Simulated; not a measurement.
## Quadrupolar parameters in CsAsH₂O₄

The cell is a computed structure from the Materials Project (it need not be an observed phase).

Space group Fdd2 (No. 43); a = 11.2595, b = 11.7106, c = 7.9970 Å.

| site | Wyckoff | site symmetry | x | y | z |
| --- | --- | --- | --- | --- | --- |
| Cs | 8a | ..2 | 0.7500 | 0.2500 | 0.4912 |
| H | 16b | 1 | 0.4319 | 0.2918 | 0.3723 |
| As | 8a | ..2 | 0.7500 | 0.2500 | 0.0067 |
| O9 | 16b | 1 | 0.1288 | 0.7769 | 0.8712 |
| O10 | 16b | 1 | 0.2772 | 0.3701 | 0.6203 |

One atom of each set is listed; the run and its k-mesh use a cell of 16 atoms with edges of 7.09, 6.91, 8.12 Å.

Computed with an electronic-structure code: DFT, PBE, plane waves and PAW, scalar-relativistic, 420 eV cutoff, Γ-centred 4×4×4 k-points, Fermi–Dirac smearing 0.02 eV.

C_Q = eQV_zz/h, which is 24.18 MHz for Q = 1 b and V_zz = 10²¹ V/m²; η = (V_xx − V_yy)/V_zz.

¹³³Cs: I = 7/2, Q = -3.430 mb; ²H: I = 1, Q = 2.858 mb; ⁷⁵As: I = 3/2, Q = 311.0 mb; ¹⁷O: I = 5/2, Q = -25.58 mb. Quadrupole moments are those of Pyykkö's year-2017 table.

```
site  atoms                                                          first shell  V_xx, V_yy, V_zz (10²¹ V/m²)     η  C_Q (MHz)
  Cs      2                                                   8 O at 3.09–3.35 Å             0.14, 3.54, -3.67  0.93      0.305
   H      4                                    1 O at 1.06 Å; also 1 O at 1.49 Å            -0.68, -0.92, 1.60  0.15      0.111
  As      2                                                   4 O at 1.70–1.77 Å             1.59, 5.94, -7.53  0.58      -56.6
  O9      4  1 H at 1.06 Å, 1 As at 1.77 Å, angle 111°; also 2 Cs at 3.16–3.35 Å          -0.77, -11.59, 12.35  0.88      -7.64
 O10      4              1 As at 1.70 Å; also 1 H at 1.49 Å, 2 Cs at 3.09–3.30 Å           -5.69, -8.72, 14.41  0.21      -8.91
```

At H V_zz points along its bond to O (within 1°). At O10 V_zz points along its bond to As (within 3°).

The largest force is 0.6 eV/Å, so the atoms aren't at the calculated equilibrium and relaxing them would move these values. Without spin–orbit coupling (the program notes it for Cs) the gradients can shift by some per cent, and by up to a factor of two, as the program warns.

Cost: the run behind this (16 atoms in its input) took 33 s on one thread of Arm Neoverse V2. Launch command: `dft run input.yaml --threads 1 --pin off --max-ram 2560MiB --backend cpu --events-out ev --progress --plain --runs-dir out`. The host was shared with other jobs. The program was a development build.
